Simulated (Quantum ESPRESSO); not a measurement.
# MgSe (Fm-3m) in Quantum ESPRESSO: notebook

Aim: see how the results for MgSe move with the level of theory and the settings. Levels: PBE, HSE06. Tasks: single point.

Program: Quantum ESPRESSO 7.5. These are calculated values, not measurements. Logs are shortened: lines on timing, memory, paths and dates and some standing lists are left out, and cuts for length are marked.

**1. Starting point**

Symmetry: Fm-3m, No. 225, cubic system. The conventional cell has a = 5.451 Å, b = 5.451 Å, c = 5.451 Å, α = 90.00°, β = 90.00°, γ = 90.00°. Se (site symmetry m-3m) has 6 Mg at 2.73 Å as nearest neighbours. Around Mg (site symmetry m-3m) lie 6 Se at 2.73 Å.

**2. Single point, PBE**

pw.in

```
&CONTROL
  calculation = 'scf'
  prefix = 'pwscf'
  outdir = './tmp'
  pseudo_dir = './pseudo'
  tprnfor = .true.
  tstress = .true.
  disk_io = 'nowf'
/
&SYSTEM
  ibrav = 0
  nat = 2
  ntyp = 2
  ecutwfc = 70
  nbnd = 14
  occupations = 'smearing'
  smearing = 'fd'
  degauss = 0.00367493
/
&ELECTRONS
  conv_thr = 4d-10
  electron_maxstep = 120
  mixing_beta = 0.5
/
ATOMIC_SPECIES
Se    78.9710 Se_ONCV_PBE-1.2.upf
Mg    24.3050 Mg_ONCV_PBE-1.2.upf
CELL_PARAMETERS angstrom
   0.0000000000    2.7255000000    2.7255000000
   2.7255000000    0.0000000000    2.7255000000
   2.7255000000    2.7255000000    0.0000000000
ATOMIC_POSITIONS crystal
Se     0.5000000000    0.5000000000    0.5000000000
Mg     0.0000000000    0.0000000000    0.0000000000
K_POINTS automatic
5 5 5 0 0 0
```

Potentials or basis: SG15 PBE 1.2.

The run is started by

```
$ OMP_NUM_THREADS=1 mpirun -n 2 pw.x -nk 2 -in pw.in > pw.out
```

pw.out:

```text
This program is part of the open-source Quantum ESPRESSO suite
     for quantum simulation of materials; please cite
         "P. Giannozzi et al., J. Phys.:Condens. Matter 21 395502 (2009);
         "P. Giannozzi et al., J. Phys.:Condens. Matter 29 465901 (2017);
         "P. Giannozzi et al., J. Chem. Phys. 152 154105 (2020);
     in publications or presentations arising from this work. More details at

     Message from routine setup:
     using ibrav=0 with symmetry is DISCOURAGED, use correct ibrav instead

     K-points division:     npool     =       2
     Subspace diagonalization in iterative solution of the eigenvalue problem:
     a serial algorithm will be used

     G-vector sticks info
     --------------------
     sticks:   dense  smooth     PW     G-vecs:    dense   smooth      PW
     Sum        1027    1027    301                21595    21595    3479

     Using Slab Decomposition

     bravais-lattice index     =            0
     lattice parameter (alat)  =       7.2838  a.u.
     unit-cell volume          =     273.2531 (a.u.)^3
     number of atoms/cell      =            2
     number of atomic types    =            2
     number of electrons       =        16.00
     number of Kohn-Sham states=           14
     kinetic-energy cutoff     =      70.0000  Ry
     charge density cutoff     =     280.0000  Ry
     scf convergence threshold =      4.0E-10
     mixing beta               =       0.5000
     number of iterations used =            8  plain     mixing
     Exchange-correlation= PBE
                           (   1   4   3   4   0   0   0)

     celldm(1)=   7.283834  celldm(2)=   0.000000  celldm(3)=   0.000000
     celldm(4)=   0.000000  celldm(5)=   0.000000  celldm(6)=   0.000000

     crystal axes: (cart. coord. in units of alat)
               a(1) = (   0.000000   0.707107   0.707107 )
               a(2) = (   0.707107   0.000000   0.707107 )
               a(3) = (   0.707107   0.707107   0.000000 )

     reciprocal axes: (cart. coord. in units 2 pi/alat)
               b(1) = ( -0.707107  0.707107  0.707107 )
               b(2) = (  0.707107 -0.707107  0.707107 )
               b(3) = (  0.707107  0.707107 -0.707107 )

     PseudoPot. # 1 for Se read from file:
     Se_ONCV_PBE-1.2.upf
     Pseudo is Norm-conserving, Zval =  6.0
     Generated using ONCVPSP code by D. R. Hamann
     Using radial grid of  602 points,  6 beta functions with:
                l(1) =   0
                l(2) =   0
                l(3) =   1
                l(4) =   1
                l(5) =   2
                l(6) =   2

     PseudoPot. # 2 for Mg read from file:
     Mg_ONCV_PBE-1.2.upf
     Pseudo is Norm-conserving, Zval = 10.0
     Generated using ONCVPSP code by D. R. Hamann
     Using radial grid of  602 points,  4 beta functions with:
                l(1) =   0
                l(2) =   0
                l(3) =   1
                l(4) =   1

     atomic species   valence    mass     pseudopotential
     Se                6.00    78.97100     Se( 1.00)
     Mg               10.00    24.30500     Mg( 1.00)

     48 Sym. Ops., with inversion, found

   Cartesian axes

     site n.     atom                  positions (alat units)
         1        Se     tau(   1) = (   0.7071068   0.7071068   0.7071068  )
         2        Mg     tau(   2) = (   0.0000000   0.0000000   0.0000000  )

     number of k points=    10  Fermi-Dirac smearing, width (Ry)=  0.0037
                       cart. coord. in units 2pi/alat
        k(    1) = (   0.0000000   0.0000000   0.0000000), wk =   0.0160000
        k(    2) = (   0.1414214   0.1414214  -0.1414214), wk =   0.1280000
        k(    3) = (   0.2828427   0.2828427  -0.2828427), wk =   0.1280000
        k(    4) = (   0.2828427  -0.0000000   0.0000000), wk =   0.0960000
        k(    5) = (   0.4242641   0.1414214  -0.1414214), wk =   0.3840000
        k(    6) = (  -0.1414214  -0.4242641   0.4242641), wk =   0.3840000
        k(    7) = (   0.0000000  -0.2828427   0.2828427), wk =   0.1920000
        k(    8) = (   0.5656854  -0.0000000   0.0000000), wk =   0.0960000
        k(    9) = (   0.0000000  -0.5656854   0.5656854), wk =   0.1920000
        k(   10) = (  -0.1414214  -0.4242641   0.7071068), wk =   0.3840000

     Dense  grid:    21595 G-vectors     FFT dimensions: (  40,  40,  40)

     Initial potential from superposition of free atoms

     starting charge      15.9167, renormalised to      16.0000
     Starting wfcs are random

     Self-consistent Calculation

     iteration #  1     ecut=    70.00 Ry     beta= 0.50
     Davidson diagonalization with overlap
     ethr =  1.00E-02,  avg # of iterations =  7.3

     Threshold (ethr) on eigenvalues was too large:
     Diagonalizing with lowered threshold

     Davidson diagonalization with overlap
     ethr =  5.09E-04,  avg # of iterations =  2.4

     total energy              =    -127.72946882 Ry
     estimated scf accuracy    <       0.07859113 Ry

     iteration #  2     ecut=    70.00 Ry     beta= 0.50
     Davidson diagonalization with overlap
     ethr =  4.91E-04,  avg # of iterations =  2.0

     total energy              =    -127.74141551 Ry
     estimated scf accuracy    <       0.00354891 Ry

     iteration #  3     ecut=    70.00 Ry     beta= 0.50
     Davidson diagonalization with overlap
     ethr =  2.22E-05,  avg # of iterations =  3.7

     total energy              =    -127.74162236 Ry
     estimated scf accuracy    <       0.00066480 Ry

     iteration #  4     ecut=    70.00 Ry     beta= 0.50
     Davidson diagonalization with overlap
     ethr =  4.15E-06,  avg # of iterations =  4.0

     total energy              =    -127.74166508 Ry
     estimated scf accuracy    <       0.00000862 Ry

     iteration #  5     ecut=    70.00 Ry     beta= 0.50
     Davidson diagonalization with overlap
     ethr =  5.39E-08,  avg # of iterations =  2.1

     total energy              =    -127.74166694 Ry
     estimated scf accuracy    <       0.00000045 Ry

     iteration #  6     ecut=    70.00 Ry     beta= 0.50
     Davidson diagonalization with overlap
     ethr =  2.80E-09,  avg # of iterations =  2.0

     total energy              =    -127.74166701 Ry
     estimated scf accuracy    <       0.00000004 Ry

     iteration #  7     ecut=    70.00 Ry     beta= 0.50
     Davidson diagonalization with overlap
     ethr =  2.43E-10,  avg # of iterations =  2.0

     End of self-consistent calculation

          k = 0.0000 0.0000 0.0000 (  2733 PWs)   bands (ev):

   -68.7440 -35.4720 -35.4720 -35.4720  -6.2880   6.6654   6.6654   6.6654
     9.2369  14.0754  14.0754  14.0754  16.6631  16.6631

          k = 0.1414 0.1414-0.1414 (  2707 PWs)   bands (ev):

   -68.7437 -35.4733 -35.4722 -35.4722  -5.9601   4.3425   6.4379   6.4379
    10.6995  13.9642  14.0758  14.0758  15.7441  15.7441

          k = 0.2828 0.2828-0.2828 (  2701 PWs)   bands (ev):

   -68.7436 -35.4752 -35.4724 -35.4724  -5.2996   2.0591   6.1308   6.1308
    10.5442  12.9127  12.9127  15.3562  17.2896  18.6645

          k = 0.2828-0.0000 0.0000 (  2702 PWs)   bands (ev):

   -68.7436 -35.4731 -35.4725 -35.4725  -5.8552   4.5030   5.9014   5.9014
    11.2125  12.2542  13.4819  15.6203  15.6203  17.3221

          k = 0.4243 0.1414-0.1414 (  2716 PWs)   bands (ev):

   -68.7437 -35.4746 -35.4729 -35.4728  -5.2990   2.8222   5.1445   5.5474
    10.6577  12.6112  13.9415  14.8291  17.6166  19.5744

          k =-0.1414-0.4243 0.4243 (  2698 PWs)   bands (ev):

   -68.7435 -35.4751 -35.4733 -35.4726  -5.0303   2.1882   4.4469   5.7624
    10.9240  12.8624  13.7772  16.0270  17.8083  18.5135

          k = 0.0000-0.2828 0.2828 (  2696 PWs)   bands (ev):

   -68.7435 -35.4741 -35.4730 -35.4723  -5.5108   3.2413   4.9202   6.3257
    12.0252  13.0050  13.6198  13.6623  15.6388  19.1749

          k = 0.5657-0.0000 0.0000 (  2714 PWs)   bands (ev):

   -68.7436 -35.4749 -35.4732 -35.4732  -5.0141   2.6663   5.0058   5.0058
     8.8571  10.8008  17.1650  18.1642  18.1642  18.9217

          k = 0.0000-0.5657 0.5657 (  2684 PWs)   bands (ev):

   -68.7434 -35.4748 -35.4739 -35.4732  -4.8358   2.7128   3.6802   5.1059
     9.3898  12.1899  16.1879  17.0353  17.5127  20.2309

          k =-0.1414-0.4243 0.7071 (  2695 PWs)   bands (ev):

   -68.7435 -35.4746 -35.4738 -35.4731  -4.9167   2.8029   3.8649   4.7611
    10.9973  13.2601  13.3117  16.0601  18.6294  18.9524

     the Fermi energy is     7.7267 ev

!    total energy              =    -127.74166702 Ry
     estimated scf accuracy    <          2.9E-10 Ry
     smearing contrib. (-TS)   =      -0.00000000 Ry
     internal energy E=F+TS    =    -127.74166702 Ry

     The total energy is F=E-TS. E is the sum of the following terms:
     one-electron contribution =     -71.74582697 Ry
     hartree contribution      =      35.38940368 Ry
     xc contribution           =     -18.15771989 Ry
     ewald contribution        =     -73.22752383 Ry

     convergence has been achieved in   7 iterations

     Forces acting on atoms (cartesian axes, Ry/au):

     atom    1 type  1   force =    -0.00000000    0.00000000    0.00000000
     atom    2 type  2   force =     0.00000000   -0.00000000   -0.00000000

     Total force =     0.000000     Total SCF correction =     0.000000

     Computing stress (Cartesian axis) and pressure

          total   stress  (Ry/bohr**3)                   (kbar)     P=       19.76
   0.00013432  -0.00000000  -0.00000000           19.76       -0.00       -0.00
  -0.00000000   0.00013432  -0.00000000           -0.00       19.76       -0.00
  -0.00000000  -0.00000000   0.00013432           -0.00       -0.00       19.76

=------------------------------------------------------------------------------=
   JOB DONE.
=------------------------------------------------------------------------------=
```

Run time: 3.1 s. Hardware: 2 MPI ranks of Arm Neoverse V2, shared host; peak memory 0.12 GiB.

What came out:

```
Free energy            : -1738.0139 eV
Pressure               : 2.0 GPa
Band gap on the k mesh : 2.19 eV, indirect (least direct gap 2.57 eV)
```

Caveat: an odd mesh through Γ misses points on the zone boundary, where band edges often lie. As with any semilocal functional, this PBE gap is likely too small.

(Continued in part 2 of 2.)
